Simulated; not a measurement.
A 12-atom cell of CaMoO4 from a published structure at its r2SCAN geometry, run at 2 levels of theory. Spin-unpolarised calculation; the starting structure is a published one, and the numbers are computed.

The DDH-PBE0 input:
```yaml
crystal:
  lattice:
    - [-2.6130141321, 2.6130141321, 5.6906392506]
    - [2.6130141321, -2.6130141321, 5.6906392506]
    - [2.6130141321, 2.6130141321, -5.6906392506]
  atoms:
    - { symbol: Ca, position: [0.75, 0.25, 0.5] }
    - { symbol: Ca, position: [0.0, 0.0, 0.0] }
    - { symbol: Mo, position: [0.25, 0.75, 0.5] }
    - { symbol: Mo, position: [0.5, 0.5, 0.0] }
    - { symbol: O, position: [0.5772711158, 0.9853442992, 0.8930696267] }
    - { symbol: O, position: [0.7353442992, 0.3422746725, 0.9080731834] }
    - { symbol: O, position: [0.0922746725, 0.6842014891, 0.1069303733] }
    - { symbol: O, position: [0.4342014891, 0.8272711158, 0.0919268166] }
    - { symbol: O, position: [0.1727288842, 0.2646557008, 0.6069303733] }
    - { symbol: O, position: [0.0146557008, 0.9077253275, 0.5919268166] }
    - { symbol: O, position: [0.6577253275, 0.5657985109, 0.3930696267] }
    - { symbol: O, position: [0.3157985109, 0.4227288842, 0.4080731834] }
  host: atoms
kpoints:
  mp_grid: { grid: [4, 4, 4] }
  band_path:
    path:
      - [0.0, 0.0, 0.0]
      - [0.0, 0.0, 0.5]
      - [0.25, 0.25, 0.25]
      - [0.0, 0.5, 0.0]
      - [0.5, 0.5, -0.5]
      - [0.3027110194, 0.6972889806, -0.3027110194]
      - [-0.3027110194, 0.3027110194, 0.3027110194]
      - [-0.1054220389, 0.1054220389, 0.5]
      - [0.5, 0.5, -0.1054220389]
    npoints: 1
hamiltonian:
  xc:
    exchange: pbe
    correlation: pbe
    exx: { coeff: inverse_dielectric }
scf:
  occupations: { method: fixed }
  n_extra_bands: 7
output:
  forces: true
  stress: true
  eigenvalues: true
  write_density: true
  write_potential: true
  elf: true
  volumetric_format: npy
```

Main results, then, where recorded, the levels near the gap in eV from the Fermi energy (columns number the bands from 0), one row a point of the path (Γ, X, P, N, M, S, S₀, R, G):
```
Crystal: 12 atoms, lattice volume = 155.419 Å³
Symmetry: 8 space group operations
Space group: I41/a (ITA 88)
```
```
ε∞ on k-mesh 4×4×4 of a primitive cell: xx 3.9522, yy 3.9522, zz 3.9766; 3/Tr ε∞, of that cell with its empty space = 0.25250325830781967
Basis set: ecut = 420 eV, 3043 PW (Γ)
Bands: 55, of which v1, the nominal top of the filled ones, is band 48 counted from 1 (47 counted from 0)
k-points: 14 of 64
hybrid outer 1: dexx = +8.017e-2 eV, tail = 1.66e-4 eV
hybrid outer 2: dexx = +7.542e-6 eV, tail = 8.27e-8 eV, Δε = 2.38e-3 eV, ΔF = 2.52e-2 eV/Å
hybrid outer 3: dexx = +5.637e-9 eV, tail = 1.48e-9 eV, Δε = 1.34e-4 eV, ΔF = 1.71e-4 eV/Å
Free energy (F): -18099.520177 eV
Fermi energy:    5.518640 eV
--- Forces (eV/Å), atoms counted from 1 ---
  atom   1  Ca      0.00000      0.00000      0.00000
  atom   2  Ca      0.00000      0.00000      0.00000
  atom   3  Mo      0.00000      0.00000      0.00000
  atom   4  Mo      0.00000      0.00000      0.00000
  atom   5  O     -0.31123    -0.50229    -0.38075
  atom   6  O       0.50229    -0.31123    -0.38075
  atom   7  O       0.31123      0.50229    -0.38075
  atom   8  O     -0.50229      0.31123    -0.38075
  atom   9  O       0.31123      0.50229      0.38075
  atom  10  O     -0.50229      0.31123      0.38075
  atom  11  O     -0.31123    -0.50229      0.38075
  atom  12  O       0.50229    -0.31123      0.38075
--- Stress (GPa, compression-positive) ---
       -2.387607       0.000000       0.000000
        0.000000      -2.387607       0.000000
        0.000000       0.000000      -1.855742
  P = ⅓ Tr σ = -2.2103 GPa (-22.103 kbar)
```
```tsv
band_43	band_44	band_45	band_46	band_47	band_48	band_49	band_50
-1.211	-0.694	-0.331	0.000	0.000	5.681	6.110	6.438
-1.124	-0.619	-0.619	-0.457	-0.457	6.003	6.003	6.527
-1.093	-0.601	-0.601	-0.497	-0.497	6.003	6.003	6.529
-0.754	-0.639	-0.571	-0.328	-0.267	6.062	6.239	6.295
-0.530	-0.444	-0.444	-0.061	-0.061	5.914	5.914	6.182
-0.692	-0.593	-0.491	-0.313	-0.124	6.098	6.146	6.301
-0.692	-0.593	-0.491	-0.313	-0.124	6.098	6.146	6.301
-1.007	-0.682	-0.568	-0.411	-0.335	5.976	6.104	6.456
-1.007	-0.682	-0.568	-0.411	-0.335	5.976	6.104	6.456
```

With DDH-PBE0 the gap is 5.68 eV and direct, at Γ.

Problem. Another run on the same cell gave
```
Basis set: ecut = 420 eV, 3043 PW (Γ)
Bands: 55, of which v1, the nominal top of the filled ones, is band 48 counted from 1 (47 counted from 0)
k-points: 14 of 64
hybrid outer 1: dexx = +4.160e0 eV, tail = 2.94e-2 eV
hybrid outer 2: dexx = +2.670e-3 eV, tail = 1.55e-4 eV, Δε = 5.43e-2 eV, ΔF = 5.55e-1 eV/Å
hybrid outer 3: dexx = +5.521e-5 eV, tail = 2.69e-6 eV, Δε = 7.12e-3 eV, ΔF = 2.46e-2 eV/Å
hybrid outer 4: dexx = +3.909e-7 eV, tail = 3.08e-8 eV, Δε = 3.52e-4 eV, ΔF = 2.74e-3 eV/Å
hybrid outer 5: dexx = +6.353e-9 eV, tail = 2.82e-9 eV, Δε = 4.91e-5 eV, ΔF = 9.92e-5 eV/Å
Free energy (F): -17891.633794 eV
Fermi energy:    2.032702 eV
--- Forces (eV/Å), atoms counted from 1 ---
  atom   1  Ca      0.00000      0.00000      0.00000
  atom   2  Ca      0.00000      0.00000      0.00000
  atom   3  Mo      0.00000      0.00000      0.00000
  atom   4  Mo      0.00000      0.00000      0.00000
  atom   5  O     -0.99570    -1.75334    -1.29026
  atom   6  O       1.75334    -0.99570    -1.29026
  atom   7  O       0.99570      1.75334    -1.29026
  atom   8  O     -1.75334      0.99570    -1.29026
  atom   9  O       0.99570      1.75334      1.29026
  atom  10  O     -1.75334      0.99570      1.29026
  atom  11  O     -0.99570    -1.75334      1.29026
  atom  12  O       1.75334    -0.99570      1.29026
--- Stress (GPa, compression-positive) ---
       -6.330305       0.000000       0.000000
        0.000000      -6.330305       0.000000
        0.000000       0.000000      -4.979827
  P = ⅓ Tr σ = -5.8801 GPa (-58.801 kbar)
```
```tsv
band_43	band_44	band_45	band_46	band_47	band_48	band_49	band_50
-1.390	-0.732	-0.357	0.000	0.000	13.290	13.733	14.076
-1.277	-0.726	-0.726	-0.476	-0.476	13.619	13.619	14.147
-1.239	-0.696	-0.696	-0.535	-0.535	13.618	13.618	14.150
-0.862	-0.710	-0.632	-0.336	-0.267	13.675	13.859	13.921
-0.554	-0.477	-0.477	-0.062	-0.062	13.537	13.537	13.820
-0.802	-0.636	-0.558	-0.318	-0.095	13.727	13.759	13.936
-0.802	-0.636	-0.558	-0.318	-0.095	13.727	13.759	13.936
-1.169	-0.800	-0.645	-0.428	-0.337	13.609	13.710	14.081
-1.169	-0.800	-0.645	-0.428	-0.337	13.609	13.710	14.081
```
Which level of theory gave it?

Solution. It is Hartree-Fock, judged by the exchange loop and the size of the gap (a near hybrid could fit too), on 4×4×4; the blocks that differ from the first input, but for the band path:
```yaml
hamiltonian:
  xc: hf
```
(crystal.host left out)
With Hartree-Fock the gap is 13.29 eV and direct, at Γ. With the atoms held, the mean pressure is -5.9 GPa (compression positive). (The program warns that its thresholds are loose for a hybrid's stress.)

Totals of different functionals can't be compared.

Spin-orbit coupling is left out.

Time and hardware: 6 timed runs behind this (inputs of 12 atoms) needed 13 s to 3.9 min of wall time each (median 1.9 min), on 4 threads of Arm Neoverse V2. Of these: PBE band structure, 13 s; PBE relaxation, 28 s; r2SCAN relaxation, 48 s. Launch command: `dft run input.yaml --threads 4 --pin off --max-ram 7372MiB --backend cpu --events-out ev --progress --plain --runs-dir out`. Each time covers all that its run computed. The machines were shared, so the times are rough. The program was a development build.
